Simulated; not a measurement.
# Ta2Si: tests of the settings

One table from this session's results is given with a row withheld; the runs are named, their logs left out.

Program: an electronic-structure code. Level of theory: DFT PBEsol, scalar-relativistic, plane waves, PAW for the base; runs at other levels say so in their headings and inputs. These are calculated values, not measurements.

1 further run of the same task is left out (set aside as unsound or not needed).

## The structure to begin with

It takes space group I4/mcm (No. 140, tetragonal). The conventional cell has a = 6.176 Å, b = 6.176 Å, c = 5.047 Å, α = 90.00°, β = 90.00°, γ = 90.00°. Around Ta (site symmetry m2m) lie 4 Si at 2.63 Å and 3 Ta at 2.86 to 2.94 Å. Si (site symmetry 422) has 2 Si at 2.52 Å and 8 Ta at 2.63 Å in its first shell of neighbours.

Structure file:

```cif
data_structure
_symmetry_space_group_name_H-M 'P 1'
_symmetry_Int_Tables_number 1
_cell_length_a 5.0435
_cell_length_b 5.0435
_cell_length_c 5.0435
_cell_angle_alpha 104.499
_cell_angle_beta 104.499
_cell_angle_gamma 119.951
_cell_volume 96.24
loop_
_atom_site_label
_atom_site_type_symbol
_atom_site_fract_x
_atom_site_fract_y
_atom_site_fract_z
_atom_site_occupancy
Ta1 Ta 0.66359 0.83641 0.50000 1
Ta2 Ta 0.83641 0.33641 0.17281 1
Ta3 Ta 0.33641 0.16359 0.50000 1
Ta4 Ta 0.16359 0.66359 0.82719 1
Si1 Si 0.25000 0.25000 0.00000 1
Si2 Si 0.75000 0.75000 0.00000 1
```

The structure comes from the Materials Project (structure only); it is used as listed.

## The base input

File input.yaml:

```yaml
crystal:
  lattice:
    - [-3.0877629443, 3.0877629443, 2.5236412193]
    - [3.0877629443, -3.0877629443, 2.5236412193]
    - [3.0877629443, 3.0877629443, -2.5236412193]
  atoms:
    - { symbol: Ta, position: [0.66359321, 0.83640679, 0.5] }
    - { symbol: Ta, position: [0.83640679, 0.33640679, 0.17281358] }
    - { symbol: Ta, position: [0.33640679, 0.16359321, 0.5] }
    - { symbol: Ta, position: [0.16359321, 0.66359321, 0.82718642] }
    - { symbol: Si, position: [0.25, 0.25, 0.0] }
    - { symbol: Si, position: [0.75, 0.75, 0.0] }
basis:
  ecutwfc: 420
kpoints:
  mp_grid: { grid: [10, 10, 10] }
hamiltonian:
  xc: pbesol
scf:
  occupations: { method: gaussian, width: 0.1 }
output:
  forces: true
  stress: true
  eigenvalues: true
  populations: true
```

Its results, from an earlier run: -6745.4343 eV/atom at zero smearing, pressure -3.11 GPa, largest force 0.060 eV/Å, no gap on the mesh, in 6 SCF cycles and 11 s.

The first run:

File input.yaml:

```yaml
crystal:
  lattice:
    - [-3.0877629443, 3.0877629443, 2.5236412193]
    - [3.0877629443, -3.0877629443, 2.5236412193]
    - [3.0877629443, 3.0877629443, -2.5236412193]
  atoms:
    - { symbol: Ta, position: [0.66359321, 0.83640679, 0.5] }
    - { symbol: Ta, position: [0.83640679, 0.33640679, 0.17281358] }
    - { symbol: Ta, position: [0.33640679, 0.16359321, 0.5] }
    - { symbol: Ta, position: [0.16359321, 0.66359321, 0.82718642] }
    - { symbol: Si, position: [0.25, 0.25, 0.0] }
    - { symbol: Si, position: [0.75, 0.75, 0.0] }
basis:
  ecutwfc: 420
kpoints:
  mp_grid: { grid: [10, 10, 10] }
hamiltonian:
  xc: lda
scf:
  occupations: { method: gaussian, width: 0.1 }
output:
  forces: true
  stress: true
  eigenvalues: true
```

On the command line:

```
> dft run input.yaml --threads 1 --pin off --max-ram 2560MiB --backend cpu --events-out ev --progress --plain --runs-dir out
```

Among the steps run: Functional: LDA; Functional: PBE; Functional set to r2SCAN.

One of the session's tables, all rows but one given; the rest of the session is left out.

```
functional  largest force (eV/Å)
    PBEsol                 0.060
       LDA                     ?
       PBE                 0.073
    r2SCAN                 0.000
```

Q: Estimate the row for LDA from the others.

The run gave: largest force (eV/Å): 0.037. In the column «largest force (eV/Å)» it lies between r2SCAN (0.000) and PBEsol (0.060).

Wall times with 6 atoms in the input, where recorded: LDA single point, 8.7 s; PBE single point, 12 s; PBEsol single point, 15 s; r2SCAN single point, 18 s; PBEsol single point with spin-orbit coupling, 2 min. They ran on one thread of AMD EPYC 7R43 (Zen 3) or virtual AMD Turin (Zen 5). This isn't a like-for-like benchmark. The hosts were shared with other jobs. The program was a development build.
